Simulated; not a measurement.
# NiPt (R-3m): a series of runs

Runs on NiPt. Level: PBE0. Tasks: single point, equation of state.

Program: an electronic-structure code. These are calculated values, not measurements. Logs are shortened: lines on timing, memory, paths and dates and some standing lists are left out, and cuts for length are marked.

## 1. The crystal as given

Symmetry: R-3m, No. 166, trigonal system. The conventional cell has a = 2.707 Å, b = 2.707 Å, c = 12.689 Å, α = 90.00°, β = 90.00°, γ = 120.00°. Pt (site symmetry -3m) has 6 Ni at 2.63 Å and 6 Pt at 2.71 Å as nearest neighbours. Ni (site symmetry -3m) is surrounded by 6 Pt at 2.63 Å and 6 Ni at 2.71 Å.

The cell comes from a database or a generator and needn't be the stable form of this composition.

## 2. Single point, PBE0, collinear spin, ferromagnetic start, 12.62 Å³/atom (volume scaled by 0.94)

Contents of input.yaml:

```yaml
crystal:
  lattice:
    - [1.3259676024, 0.7655477522, 4.143301828]
    - [-1.3259676024, 0.7655477522, 4.143301828]
    - [0.0, -1.5310955044, 4.143301828]
  atoms:
    - { symbol: Pt, position: [0.5, 0.5, 0.5] }
    - { symbol: Ni, position: [0.0, 0.0, 0.0], spin: 1.0 }
hamiltonian:
  xc: pbe0
  pseudopotentials: { kind: paw }
magnetization:
  spin_polarized: true
kpoints:
  mp_grid: { grid: [6, 6, 6] }
scf:
  occupations: { method: fermi_dirac, width: 0.05 }
output:
  forces: true
  stress: true
  eigenvalues: true
  write_density: true
  write_potential: true
  elf: true
  volumetric_format: npy
```

Potentials or basis: built-in PAW.

Run with:

```console
$ dft run input.yaml --threads 2 --pin off --max-ram 5632MiB --backend cpu --events-out ev --progress --plain --runs-dir out
```

The log of the run:

```text
[... 2 lines left out ...]
Warning: RAYON_NUM_THREADS=2 ignored (pool sized by the plan → 2); use --threads N
basis.fft_grid_basis auto: the FFT boxes are laid along the combinations [[1, -1, 0], [0, 1, 0], [0, -1, 1]] of the cell's own vectors, 2.652, 4.417 and 2.652 Å long. The dense box has 18×30×18 points. Along the cell's own vectors, as sized, it would have 30×30×30, 2.78 times as many. Of the 12 symmetry operations that the crystal satisfies within crystal.symmetry.tolerance (time reversal apart; of a slab, those that keep its plane) the dense box along the cell's own vectors carries 12, and the one as laid loses 8 of those. basis.fft_grid_basis: typed keeps the cell's own vectors: state it where this run's energies or levels are differenced outside the engine with another run's, or held beside a run that keeps those vectors. Those combinations have planes normal to reciprocal vector 3, as the cell's own vectors have. Each planar average written beside output.write_density, output.write_potential has a row for each plane of the box: 18. The volumetric files lie along those combinations, not along the cell's own vectors: a cube or XSF file states them, and fields.json those of NumPy files.
Engine: dft, x86_64-unknown-linux-gnu
Pseudopotentials: kind: paw
Pseudopotential: Pt, paw, valence charge 18, recommended cutoff 420 eV (normal), Pt.paw
Pseudopotential: Ni, paw, valence charge 18, recommended cutoff 420 eV (normal), Ni.paw
Functional definition: PBE0
  parameter a = 0.25
  parameter kappa = 0.804
  parameter beta = 0.06672455060314922
  exchange = (1 - a)*pbe_x(kappa = kappa, mu = beta*pi^2/3) + a*exact_x
  correlation = pbe_c(beta = beta)
Crystal: 2 atoms, lattice volume = 25.235 Å³
Basis set: ecut = 420 eV, 511 PW (Γ), FFT grids on a1−a2, a2, −a2+a3, exchange–correlation on 36×60×36 points (8 copies of the dense FFT grid, shifted against one another)
Bands: 23, of which v1, the nominal top of the filled ones, is band 18 counted from 1 (17 counted from 0)
Symmetry: 12 space group operations
Space group: R-3m (ITA 166), of the structure as read, at distance tolerance 2.9e-5 Å
Magnetic group: BNS 166.97 (UNI 1327), of the structure as read, at distance tolerance 2.9e-5 Å
k-points: 32 of 216
Non-local potential: Pt, projectors of the file, l = 0: 3, l = 1: 2, l = 2: 2, l = 3: 1
Non-local potential: Ni, projectors of the file, l = 0: 3, l = 1: 2, l = 2: 3, l = 3: 1
PAW form: soft (Blöchl's): semilocal exchange-correlation on the pseudo side does not see the compensation charge
PAW frozen core: Pt, regenerated for the run's functional, and the local potential with it (the file was generated under x = pbe(κ = 0.804, μ = 0.2195149727645171), c = pbe(β = 0.06672455060314922))
PAW frozen core: Ni, regenerated for the run's functional, and the local potential with it (the file was generated under x = pbe(κ = 0.804, μ = 0.2195149727645171), c = pbe(β = 0.06672455060314922))
PAW one-centre angular grid: Pt, 590 points (default); XC on 64 Gauss nodes
PAW one-centre angular grid: Ni, 590 points (default); XC on 64 Gauss nodes
Initial density: superposition of atomic densities (chi_scale 0.1, normalization cell)
Starting moments: Σ|m| = 1 μB on 1 of 2 sites
Initial wavefunctions: pseudopotential atomic-orbital guess
Functional: x = pbe(κ = 0.804, μ = 0.2195149727645171), c = pbe(β = 0.06672455060314922), warm-up for x = 0.75 pbe(κ = 0.804, μ = 0.2195149727645171) + 0.25 exact, c = pbe(β = 0.06672455060314922)
iter 1 solved again at ethr=8.96e-2 eV; its pass at ethr=1.00e-1 eV (dr2=3.23e1 eV) is discarded
SCF iter   1: F=—  HF=-18366.347735 eV  |F-HF|=—  |Δ(HF+E_count)|=         —  Δρ=2.27e-1 (↑1.00e-1 ↓2.27e-1)  dr2=3.24e1  dr2_m=1.38e0  M=0.175 μB ∫|m|=0.209 μB  β_m=0.30  ethr=8.96e-2  ⟨swp⟩=2.1  Hψ=7063  notcnv=0
preconditioner: auto → none  [metal: Δε(μ)=0.014 eV  Ē_g=11.227 eV  σ=0.050 eV  W_gap=0.07  n_scr=8 (ndim 8)  ℏωp=33.1 eV  f_vac=0.000  D(μ)=1.51/eV (n_scr^D=16)  sad-step TF]
iter 2 solved again at ethr=6.31e-3 eV; its pass at ethr=8.96e-2 eV (dr2=2.27e0 eV) is discarded
[... 4 lines left out ...]
[... 124 lines left out ...]
[... 3 lines left out ...]
SCF 9 stopped early in 13 iterations: F = -18360.859841 eV  dr2 = 1.02e-7
hybrid outer 8: dexx = +2.860e-3 eV, tail = 2.56e-3 eV, Δε = 2.29e-1 eV (about 8.80e-1 eV left of the loop's levels)
Frozen-core exchange: fock
[... 3 lines left out ...]
SCF iter   3: F=—  HF=-18360.859856 eV  |F-HF|=—  |Δ(HF+E_count)|=   4.20e-8  Δρ=1.38e-5 (↑1.93e-6 ↓1.38e-5)  dr2=5.29e-8  dr2_m=9.58e-9  M=1.111 μB ∫|m|=1.561 μB  β_m=0.43  ethr=4.18e-11  ⟨swp⟩=3.6  Hψ=3449  notcnv=0  defer=4
SCF iter   4: F=—  HF=-18360.859856 eV  |F-HF|=—  |Δ(HF+E_count)|=   4.30e-9  Δρ=7.29e-6 (↑4.18e-6 ↓7.29e-6)  dr2=4.81e-9  dr2_m=4.77e-9  M=1.111 μB ∫|m|=1.561 μB  β_m=0.72  ethr=4.18e-11  ⟨swp⟩=3.2  Hψ=3206  notcnv=0  defer=3
SCF iter   5: F=-18360.859856 eV  HF=-18360.859856 eV  |F-HF|=8.15e-10  |Δ(HF+E_count)|=   2.88e-9  Δρ=2.39e-6 (↑2.18e-6 ↓2.39e-6)  dr2=1.44e-9  dr2_m=8.40e-10  M=1.111 μB ∫|m|=1.561 μB  ethr=7.89e-12  ⟨swp⟩=3.3  Hψ=3534  notcnv=0  defer=4
SCF 10 converged in 5 iterations: F = -18360.859856 eV  dr2 = 1.44e-9
  Residual-converged pass: ⟨swp⟩=2.1  Hψ=2446  notcnv=0  max |occ|·‖R‖ = 2.3e-6 eV (tolerance 2.4e-6 eV)  dr2=1.44e-9  dr2_m=8.34e-10  dr2_onsite=6.94e-10  max |Δocc| = 8.5e-15
hybrid outer 9: dexx = +1.849e-7 eV, tail = 1.08e-8 eV, magnetization grown 1.0081 times (not accepted), Δε = 1.35e-3 eV (about 2.93e-4 eV left of the loop's levels)
Frozen-core exchange: fock
[... 3 lines left out ...]
SCF 11 converged in 2 iterations: F = -18360.859856 eV  dr2 = 2.58e-10
  Residual-converged pass: ⟨swp⟩=2.1  Hψ=2510  notcnv=0  max |occ|·‖R‖ = 2.4e-6 eV (tolerance 2.4e-6 eV)  dr2=2.53e-10  dr2_m=9.95e-10  dr2_onsite=7.30e-10  max |Δocc| = 3.8e-15
hybrid outer 10: dexx = +3.281e-10 eV, tail = 5.81e-9 eV, Δε = 5.95e-5 eV (about 2.23e-4 eV left of the loop's levels), ΔF = 6.73e-29 eV/Å (tail 3.86e-29)
this state was not tested for a lower state beside it, because the functional holds exact exchange (a hybrid, or Hartree-Fock), whose exchange loop this test does not read (fock_operator); the stability check (scf.self_checks: high) cannot read this state: a pseudopotential is PAW: the check reads norm-conserving sets alone
hybrid SCF converged: 10 outer / 73 inner (+19 warm-up), last move |dexx| = 3.28e-10 eV, tail = 5.81e-9 eV
Magnetization: 1.1112 μB (18.5556 up, 17.4444 down)
Absolute magnetization: 1.5619 μB (∫|ρ↑−ρ↓|, with the PAW one-centre terms)
Spin contamination: 0.1725 ħ² per cell (⟨S²⟩ above its minimum at these occupations)
Per-site moments (μB) at R_I (Å): [(0.12708697875766403, 1.062617210287545), (1.1576798963115473, 1.062617210287545)]
Free energy (F): -18360.859856 eV
Frozen-core exchange: fock
Harris-Foulkes:  -18360.859856 eV  (|F-HF|=7.28e-12)
Internal energy: -18360.858868 eV  (E = F + TS)
E sigma→0 (E₀):  -18360.859362 eV
Entropy (-TS):   -0.000989 eV (-0.494 meV/atom)
Fermi energy:    21.881916 eV
--- Per-component energies (eV) ---
  E_band       = -488.762676
  E_kinetic    = 923.376987
  E_local      = -4910.381600  (includes V_loc(G=0)·N_el)
  E_nonlocal   = 843.683980
  E_hartree    = 2006.400261
  E_xc         = -268.261037
  E_vxc        = -318.924648  (∫ρ·V_xc dr)
  E_exx        = -175.593982  (= α·E_x^exact, valence–valence)
  E_paw        = -10991.065203  (= ΣΔE_a)
  E_vpaw       = -688.131273  (= ΣTr[D̂ρ^β])
  E_aug_tail   = 0.000672  (compensation charges beyond the density's cutoff)
  E_ewald      = -5786.751793
  E_core_change = -2.267154  (= ΣΔE_core)
  E_smearing   = -0.000989  (= −TS)
  E_closure    = -0.000000  (closes the sum)
  Σ components = -18360.859856   (vs F -18360.859856, Δ=-3.64e-12)
--- Forces (eV/Å), atoms counted from 1 ---
  atom   1  Pt     0.00000000     0.00000000     0.00000000
  atom   2  Ni    -0.00000000     0.00000000     0.00000000
  max |Σ_I F_I| component: 1.05e-30 eV/Å
--- Stress (GPa, compression-positive) ---
       16.140168       0.000000       0.000000
        0.000000      16.140168      -0.000000
        0.000000      -0.000000      22.429643
  P = ⅓ Tr σ = 18.2367 GPa (182.367 kbar)
--- Band table (eV; the first three rows and the last of 64) ---
  k-point 0 ↑: bands = ["-89.2609", "-81.6253", "-48.0956", "-48.0576", "-48.0576", "-34.5844", "-34.2645", "-34.2645", "10.1586", "13.4135", "15.9199", "15.9199", "16.3763", "16.3763", "16.9331", "17.9721", "17.9721", "20.1906", "20.1906", "21.5515", "29.8895", "38.6343", "42.0633"]
  k-point 1 ↑: bands = ["-89.2584", "-81.6134", "-48.0928", "-48.0800", "-48.0636", "-34.5667", "-34.4428", "-34.3084", "11.3277", "14.1420", "15.6111", "15.9570", "16.1673", "16.9321", "17.0737", "17.4042", "17.9501", "18.4260", "19.8079", "25.3154", "30.2556", "38.2172", "40.7023"]
  k-point 2 ↑: bands = ["-89.2533", "-81.5876", "-48.1245", "-48.0868", "-48.0754", "-34.7871", "-34.5284", "-34.3946", "13.2577", "14.8194", "15.1813", "15.6297", "16.5408", "16.5966", "16.8171", "17.6862", "19.0047", "19.2970", "20.5346", "27.9632", "31.1882", "33.1926", "37.4178"]
  k-point 31 ↓: bands = ["-87.2727", "-81.5019", "-45.9746", "-45.9023", "-45.9023", "-34.3475", "-34.1309", "-34.1309", "11.4741", "13.7221", "16.5696", "16.8965", "16.8965", "17.4222", "18.0215", "18.0215", "19.6973", "19.6973", "23.0572", "23.0572", "36.4559", "39.1939", "40.4450"]
```

Wall time 1.9 min (2 threads of Intel Xeon at 2.70GHz, shared host); peak memory 1.2 GiB.

Results:

```
Free energy            : -18360.8599 eV
Pressure               : 18.2 GPa
Band gap on the k mesh : none (metal or under the smearing width)
Net moment             : 1.11 μB per cell
Absolute moment        : 1.56 μB per cell
Site moments           : Pt +0.13; Ni +1.16 μB
```

Caveat: the k mesh is coarse (spacing up to 0.46 Å⁻¹), so the values aren't converged, least of all with exact exchange; the magnetic or orbital state may not be the lowest; the PAW data sets come from PBE, with cores solved anew for the run's functional, which leaves a small shift of forces and pressure; the thresholds are loose for stress.

## 3. Single point, PBE0, collinear spin, ferromagnetic start, 12.89 Å³/atom (volume scaled by 0.96)

Contents of input.yaml:

```yaml
crystal:
  lattice:
    - [1.3353057101, 0.7709391112, 4.1724809712]
    - [-1.3353057101, 0.7709391112, 4.1724809712]
    - [0.0, -1.5418782223, 4.1724809712]
  atoms:
    - { symbol: Pt, position: [0.5, 0.5, 0.5] }
    - { symbol: Ni, position: [0.0, 0.0, 0.0], spin: 1.0 }
hamiltonian:
  xc: pbe0
  pseudopotentials: { kind: paw }
magnetization:
  spin_polarized: true
kpoints:
  mp_grid: { grid: [6, 6, 6] }
scf:
  occupations: { method: fermi_dirac, width: 0.05 }
output:
  forces: true
  stress: true
  eigenvalues: true
```

Potentials or basis: built-in PAW.

Run with:

```console
$ dft run input.yaml --threads 2 --pin off --max-ram 5632MiB --backend cpu --events-out ev --progress --plain --runs-dir out
```

It took 1.9 min on 2 threads of Intel Xeon at 2.70GHz, shared host; peak memory 1.2 GiB.

It converged, with:

* Free energy: -18360.9104 eV
* Pressure: 12.0 GPa
* Band gap on the k mesh: none (metal or under the smearing width)
* Net moment: 1.11 μB per cell
* Absolute moment: 1.58 μB per cell
* Site moments: Pt +0.12; Ni +1.17 μB

Caveat: the k mesh is coarse (spacing up to 0.46 Å⁻¹), so the values aren't converged, least of all with exact exchange; the magnetic or orbital state may not be the lowest; the PAW data sets come from PBE, with cores solved anew for the run's functional, which leaves a small shift of forces and pressure; the thresholds are loose for stress.

## 4. Single point, PBE0, collinear spin, ferromagnetic start, 13.15 Å³/atom (volume scaled by 0.98)

input.yaml: that of step 3 with these lines changed.

```diff
@@ -2,5 +2,5 @@
   lattice:
-    - [1.3353057101, 0.7709391112, 4.1724809712]
-    - [-1.3353057101, 0.7709391112, 4.1724809712]
-    - [0.0, -1.5418782223, 4.1724809712]
+    - [1.344515006, 0.7762561006, 4.2012576114]
+    - [-1.344515006, 0.7762561006, 4.2012576114]
+    - [0.0, -1.5525122013, 4.2012576114]
   atoms:
```

Run with:

```console
$ dft run input.yaml --threads 2 --pin off --max-ram 5632MiB --backend cpu --events-out ev --progress --plain --runs-dir out
```

Wall time 2.1 min (2 threads of Intel Xeon at 2.70GHz, shared host); peak memory 1.3 GiB.

Results (log left out):

| Quantity | Value |
| --- | --- |
| Free energy | -18360.9417 eV |
| Pressure | 6.6 GPa |
| Band gap on the k mesh | none (metal or under the smearing width) |
| Net moment | 1.11 μB per cell |
| Absolute moment | 1.60 μB per cell |
| Site moments | Pt +0.12; Ni +1.18 μB |

Caveat: the k mesh is coarse (spacing up to 0.46 Å⁻¹), so the values aren't converged, least of all with exact exchange; the magnetic or orbital state may not be the lowest; the PAW data sets come from PBE, with cores solved anew for the run's functional, which leaves a small shift of forces and pressure; the thresholds are loose for stress.

## 5. Single point, PBE0, collinear spin, ferromagnetic start, 13.42 Å³/atom

input.yaml: that of step 4 with these lines changed.

```diff
@@ -2,5 +2,5 @@
   lattice:
-    - [1.344515006, 0.7762561006, 4.2012576114]
-    - [-1.344515006, 0.7762561006, 4.2012576114]
-    - [0.0, -1.5525122013, 4.2012576114]
+    - [1.3535998424, 0.7815012334, 4.2296453483]
+    - [-1.3535998424, 0.7815012334, 4.2296453483]
+    - [0.0, -1.5630024668, 4.2296453483]
   atoms:
@@ -21 +21,5 @@
   eigenvalues: true
+  write_density: true
+  write_potential: true
+  elf: true
+  volumetric_format: npy
```

Run with:

```console
$ dft run input.yaml --threads 2 --pin off --max-ram 5632MiB --backend cpu --events-out ev --progress --plain --runs-dir out
```

Run time: 2.3 min. Hardware: 2 threads of Intel Xeon at 2.70GHz, shared host; peak memory 1.3 GiB.

Results (log left out):

| Property | Result |
| --- | --- |
| Free energy | -18360.9555 eV |
| Pressure | 1.7 GPa |
| Band gap on the k mesh | none (metal or under the smearing width) |
| Net moment | 1.11 μB per cell |
| Absolute moment | 1.61 μB per cell |
| Site moments | Pt +0.11; Ni +1.19 μB |

Caveat: the k mesh is coarse (spacing up to 0.45 Å⁻¹), so the values aren't converged, least of all with exact exchange; the magnetic or orbital state may not be the lowest; the PAW data sets come from PBE, with cores solved anew for the run's functional, which leaves a small shift of forces and pressure; the thresholds are loose for stress.

## 6. Single point, PBE0, collinear spin, ferromagnetic start, 13.69 Å³/atom (volume scaled by 1.02)

Contents of input.yaml:

```yaml
crystal:
  lattice:
    - [1.362564341, 0.7866768891, 4.257657061]
    - [-1.362564341, 0.7866768891, 4.257657061]
    - [0.0, -1.5733537782, 4.257657061]
  atoms:
    - { symbol: Pt, position: [0.5, 0.5, 0.5] }
    - { symbol: Ni, position: [0.0, 0.0, 0.0], spin: 1.0 }
hamiltonian:
  xc: pbe0
  pseudopotentials: { kind: paw }
magnetization:
  spin_polarized: true
kpoints:
  mp_grid: { grid: [6, 6, 6] }
scf:
  occupations: { method: fermi_dirac, width: 0.05 }
output:
  forces: true
  stress: true
  eigenvalues: true
```

Potentials or basis: built-in PAW.

Run with:

```console
$ dft run input.yaml --threads 2 --pin off --max-ram 5632MiB --backend cpu --events-out ev --progress --plain --runs-dir out
```

Run time: 2.5 min. Hardware: 2 threads of Intel Xeon at 2.70GHz, shared host; peak memory 1.3 GiB.

It converged, with:

* Free energy: -18360.9539 eV
* Pressure: -2.6 GPa
* Band gap on the k mesh: none (metal or under the smearing width)
* Net moment: 1.11 μB per cell
* Absolute moment: 1.63 μB per cell
* Site moments: Pt +0.11; Ni +1.20 μB

Caveat: the k mesh is coarse (spacing up to 0.45 Å⁻¹), so the values aren't converged, least of all with exact exchange; the magnetic or orbital state may not be the lowest; the PAW data sets come from PBE, with cores solved anew for the run's functional, which leaves a small shift of forces and pressure; the thresholds are loose for stress.

## 7. Single point, PBE0, collinear spin, ferromagnetic start, 13.96 Å³/atom (volume scaled by 1.04)

input.yaml: that of step 6 with these lines changed.

```diff
@@ -2,5 +2,5 @@
   lattice:
-    - [1.362564341, 0.7866768891, 4.257657061]
-    - [-1.362564341, 0.7866768891, 4.257657061]
-    - [0.0, -1.5733537782, 4.257657061]
+    - [1.3714124093, 0.7917853237, 4.2853049595]
+    - [-1.3714124093, 0.7917853237, 4.2853049595]
+    - [0.0, -1.5835706474, 4.2853049595]
   atoms:
```

Run with:

```console
$ dft run input.yaml --threads 2 --pin off --max-ram 5632MiB --backend cpu --events-out ev --progress --plain --runs-dir out
```

Run time: 2.6 min. Hardware: 2 threads of Intel Xeon at 2.70GHz, shared host; peak memory 1.3 GiB.

It converged, with:

| Quantity | Value |
| --- | --- |
| Free energy | -18360.9387 eV |
| Pressure | -6.4 GPa |
| Band gap on the k mesh | none (metal or under the smearing width) |
| Net moment | 1.11 μB per cell |
| Absolute moment | 1.64 μB per cell |
| Site moments | Pt +0.10; Ni +1.20 μB |

Caveat: the k mesh is coarse (spacing up to 0.45 Å⁻¹), so the values aren't converged, least of all with exact exchange; the magnetic or orbital state may not be the lowest; the PAW data sets come from PBE, with cores solved anew for the run's functional, which leaves a small shift of forces and pressure; the thresholds are loose for stress.

## 8. Single point, PBE0, collinear spin, ferromagnetic start, 14.23 Å³/atom (volume scaled by 1.06)

input.yaml: that of step 7 with these lines changed.

```diff
@@ -2,5 +2,5 @@
   lattice:
-    - [1.3714124093, 0.7917853237, 4.2853049595]
-    - [-1.3714124093, 0.7917853237, 4.2853049595]
-    - [0.0, -1.5835706474, 4.2853049595]
+    - [1.3801477557, 0.7968286783, 4.3126006314]
+    - [-1.3801477557, 0.7968286783, 4.3126006314]
+    - [0.0, -1.5936573566, 4.3126006314]
   atoms:
@@ -21 +21,5 @@
   eigenvalues: true
+  write_density: true
+  write_potential: true
+  elf: true
+  volumetric_format: npy
```

Run with:

```console
$ dft run input.yaml --threads 2 --pin off --max-ram 5632MiB --backend cpu --events-out ev --progress --plain --runs-dir out
```

Run time: 2.4 min. Hardware: 2 threads of Intel Xeon at 2.70GHz, shared host; peak memory 1.4 GiB.

Results (log left out):

* Free energy: -18360.9113 eV
* Pressure: -9.8 GPa
* Band gap on the k mesh: none (metal or under the smearing width)
* Net moment: 1.11 μB per cell
* Absolute moment: 1.65 μB per cell
* Site moments: Pt +0.10; Ni +1.21 μB

Caveat: the k mesh is coarse (spacing up to 0.45 Å⁻¹), so the values aren't converged, least of all with exact exchange; the magnetic or orbital state may not be the lowest; the PAW data sets come from PBE, with cores solved anew for the run's functional, which leaves a small shift of forces and pressure; the thresholds are loose for stress.

## 9. Equation of state, PBE0, collinear spin, ferromagnetic start

Potentials or basis: built-in PAW.

This step only gathers the single runs of the series.

Results:

```yaml
Equilibrium_volume: 13.53 Å³/atom
Bulk_modulus_at_fixed_shape_and_positions: 221 GPa
Pressure_derivative_of_the_bulk_modulus: 4.9
```

Energy against volume, from the lowest point:
```
volume (Å³/atom)  energy (meV/atom)
          12.617              47.81
          12.886              22.54
          13.154               6.91
          13.423               0.00
          13.691               0.78
          13.960               8.41
          14.228              22.09
```

Caveat: the k mesh is coarse (spacing up to 0.45 Å⁻¹), so the values aren't converged, least of all with exact exchange; the magnetic or orbital state may not be the lowest; the cell was scaled at fixed shape and fractional positions, which overstates the stiffness of a crystal with free parameters, most of all of layers and chains; the PAW data sets were made with another functional, which shifts forces and pressure a little.
